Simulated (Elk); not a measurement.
Where the states of TbTl lie

```
CELL_PARAMETERS angstrom
3.77848 0.00000 0.00000
0.00000 3.77848 0.00000
0.00000 0.00000 3.77848
ATOMIC_POSITIONS crystal
Tb 0.00000 0.00000 0.00000
Tl 0.50000 0.50000 0.50000
```

The conventional cell has a = 3.778 Å, b = 3.778 Å, c = 3.778 Å, α = 90.00°, β = 90.00°, γ = 90.00°. Around Tb (atom 1) lie 8 Tl at 3.27 Å. Around Tl (atom 2) lie 8 Tb at 3.27 Å.

The cell is the one relaxed in the Materials Project (mp-30878), not relaxed further here; entries there can be hypothetical.

Where the f shell is localised, expect the real compound to differ from this run without U.

Runs of this kind can end on a higher state of the open shell or of the magnetic order, so this needn't be the ground state of the method.

Spin–orbit coupling is left out, though it moves levels of the heavy atoms by tenths of an eV or more.

Computed with Elk 11.2.3 with local patches, DFT, PBE, all-electron APW+lo, Dirac cores, scalar-relativistic bands.

Sampling and basis: a Γ-centred 8×8×8 k mesh, Fermi–Dirac smearing of 0.0816 eV, R·Kmax = 8 on the mean sphere radius, lmax = 10, spin-polarised from start moments Tb1 up, ending with a cell moment of 5.96 μB; no run of a second program bears this one out, and levels, gaps and moments can depend on Elk's basis and start.

States per eV and cell, averaged over 0.4 eV, from -5.9 to 3.9 eV, with energies (bin centres) from the Fermi level; empty bins are left out. The partial columns, the largest 5 alone, are parts inside the muffin-tin spheres by angular momentum, or the part between the spheres (interstitial), summed over atoms of an element and both spins.

```tsv
E (eV)	spin-up	spin-down	Tb f	interstitial	Tb d	Tl p	Tl s
-5.8	0.18	0.21	0.01	0.11	0.02	0.01	0.24
-5.4	0.08	0.09	0.00	0.05	0.01	0.00	0.11
-5.0	0.03	0.04	0.00	0.02	0.00	0.00	0.04
-4.7	0.00	0.01	0.00	0.00	0.00	0.00	0.01
-4.3	5.17	0.00	5.08	0.07	0.00	0.01	0.00
-3.9	9.55	0.00	9.39	0.12	0.01	0.02	0.00
-3.5	1.56	0.04	1.48	0.07	0.01	0.02	0.00
-3.1	1.87	0.11	1.67	0.17	0.02	0.07	0.01
-2.7	0.59	0.20	0.29	0.27	0.04	0.11	0.01
-2.3	0.59	0.33	0.02	0.47	0.10	0.21	0.02
-2.0	0.89	0.78	0.03	0.84	0.22	0.40	0.03
-1.6	0.59	0.87	0.03	0.72	0.21	0.36	0.03
-1.2	0.57	0.59	0.05	0.55	0.18	0.28	0.02
-0.8	0.67	0.72	0.17	0.60	0.22	0.30	0.02
-0.4	0.83	1.98	1.36	0.69	0.36	0.30	0.02
0.0	0.58	5.52	4.96	0.56	0.32	0.17	0.02
0.4	0.70	5.30	4.70	0.60	0.41	0.14	0.03
0.7	1.38	5.46	4.85	0.87	0.72	0.22	0.05
1.1	0.87	2.22	1.53	0.64	0.56	0.23	0.04
1.5	1.09	1.56	0.16	0.99	0.94	0.34	0.04
1.9	0.64	1.07	0.07	0.64	0.63	0.24	0.02
2.3	0.49	0.93	0.05	0.52	0.57	0.16	0.01
2.7	1.03	0.57	0.03	0.57	0.75	0.10	0.01
3.1	1.07	0.35	0.02	0.48	0.71	0.07	0.02
3.4	0.74	0.98	0.03	0.57	0.88	0.05	0.03
3.8	0.75	1.14	0.03	0.58	1.01	0.06	0.06
```

**Question.** Which of the resolved shells contributes most within 0.3 eV of the Fermi level?

**Answer.** Tb f, with 82 % of all states there; Tb d follows with 5 %.

**Question.** Where is the centre of the filled Tb f states between -15 eV and the top of the filled states?

**Answer.** -3.24 eV from the Fermi level.

Time and hardware: the Elk run behind this (2 atoms in its input) needed 4.8 min on one thread (processor not recorded). Launch command: `OMP_NUM_THREADS=1 elk`.
